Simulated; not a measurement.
CdSe with Sr replacing Cd, one structure, two calculations

Cell: a supercell of CdSe (wurtzite type, P6_3mc) built from a COD entry, with the ions relaxed around the defect (PBE).

Space group P3m1 (No. 156); a = 8.6000, c = 14.0400 Å, γ = 120.00°.

| site | Wyckoff | site symmetry | x | y | z |
| --- | --- | --- | --- | --- | --- |
| Sr | 1a | 3m. | 0.0000 | 0.0000 | 0.0275 |
| Cd2 | 1a | 3m. | 0.0000 | 0.0000 | 0.4902 |
| Cd3 | 3d | .m. | 0.0096 | 0.5048 | 0.9957 |
| Cd4 | 3d | .m. | 0.9916 | 0.4958 | 0.5049 |
| Cd9 | 3d | .m. | 0.1746 | 0.8254 | 0.2590 |
| Cd10 | 3d | .m. | 0.1659 | 0.8341 | 0.7432 |
| Cd15 | 1c | 3m. | 0.6667 | 0.3333 | 0.2452 |
| Cd16 | 1c | 3m. | 0.6667 | 0.3333 | 0.7615 |
| Se17 | 1a | 3m. | 0.0000 | 0.0000 | 0.2325 |
| Se18 | 1a | 3m. | 0.0000 | 0.0000 | 0.6806 |
| Se19 | 3d | .m. | 0.0020 | 0.5010 | 0.1850 |
| Se20 | 3d | .m. | 0.9932 | 0.4966 | 0.6908 |
| Se25 | 3d | .m. | 0.1710 | 0.8290 | 0.4455 |
| Se26 | 3d | .m. | 0.1698 | 0.8302 | 0.9300 |
| Se31 | 1c | 3m. | 0.6667 | 0.3333 | 0.4331 |
| Se32 | 1c | 3m. | 0.6667 | 0.3333 | 0.9476 |

One atom of each set is listed.

First run. Level of theory: DFT, PBE, plane waves and PAW, scalar-relativistic, 420 eV cutoff, Γ-centred 3×3×2 k-points, Fermi–Dirac smearing 0.01 eV.

```csv
site,V_zz (10²¹ V/m²),η
Sr,-5.79,0.00
Cd2,3.30,0.00
Cd3,3.84,0.09
Cd4,1.08,0.84
Cd9,-3.01,0.64
Cd10,2.19,0.07
Cd15,0.82,0.00
Cd16,-2.22,0.00
Se17,-22.0,0.00
Se19,1.76,0.32
Se20,-1.35,0.18
Se25,-2.78,0.08
Se26,-17.22,0.01
Se31,1.87,0.00
```

Second run. The same atoms and settings, except that the functional is r2SCAN and the cutoff is 500 eV.

Problem. What does the second run give?

Solution. 

| site | V_zz | η | change of V_zz |
| --- | --- | --- | --- |
| Sr | -5.88 | 0.00 | -0.09 |
| Cd2 | 3.65 | 0.00 | +0.35 |
| Cd3 | 4.06 | 0.10 | +0.22 |
| Cd4 | 1.16 | 0.83 | +0.08 |
| Cd9 | -3.19 | 0.66 | -0.18 |
| Cd10 | 2.37 | 0.06 | +0.18 |
| Cd15 | 0.85 | 0.00 | +0.03 |
| Cd16 | -2.34 | 0.00 | -0.12 |
| Se17 | -21.5 | 0.00 | +0.48 |
| Se19 | 1.59 | 0.17 | -0.17 |
| Se20 | -1.26 | 0.26 | +0.09 |
| Se25 | -2.91 | 0.09 | -0.13 |
| Se26 | -16.75 | 0.00 | +0.47 |
| Se31 | 1.76 | 0.00 | -0.11 |

The largest change of V_zz is on Se17, from -22.0 to -21.5. In per cent, |V_zz| changes by +2 on Sr, +4 to +11 on Cd, -9 to +5 on Se (all sites that start above 0.5). The table leaves out 2 of the 16 sites, with |V_zz| up to 1.89; their tensors move by 0.04 at most along any direction. The statements above cover all sites.

The defect repeats with the cell of 32 atoms, so it feels its images: sites between two images don't show the values beside a lone defect, and zeros or small values of η there can come from the images' arrangement. Cd and Se carry a gradient in the pure host already, so the values there aren't the defect's effect alone. The relaxation keeps the site symmetry 3m of the start, so the impurity can move only along its axis; a start off the site could end lower.
For the first run: Without spin–orbit coupling (the program notes it for Cd and Sr) the gradients can shift by some per cent, and by up to a factor of two as the program warns. With a gap of 0.8 eV on this mesh, small gradients can still move by 0.1 × 10²¹ V/m² or more as the k-mesh gets denser.
For the second run: Without spin–orbit coupling (the program notes it for Cd and Sr) the gradients can shift by some per cent, and by up to a factor of two, as the program warns.

Time and hardware: of two timed runs behind this (inputs of 32 atoms), the shorter needed 3.3 min of wall time and the longer 7.9 min, on 4 threads of Arm Neoverse V2. Launch command: `dft run input.yaml --threads 4 --pin off --max-ram 8192MiB --backend cpu --events-out ev --progress --plain --runs-dir out`. The machines were shared, and the program was a development build.
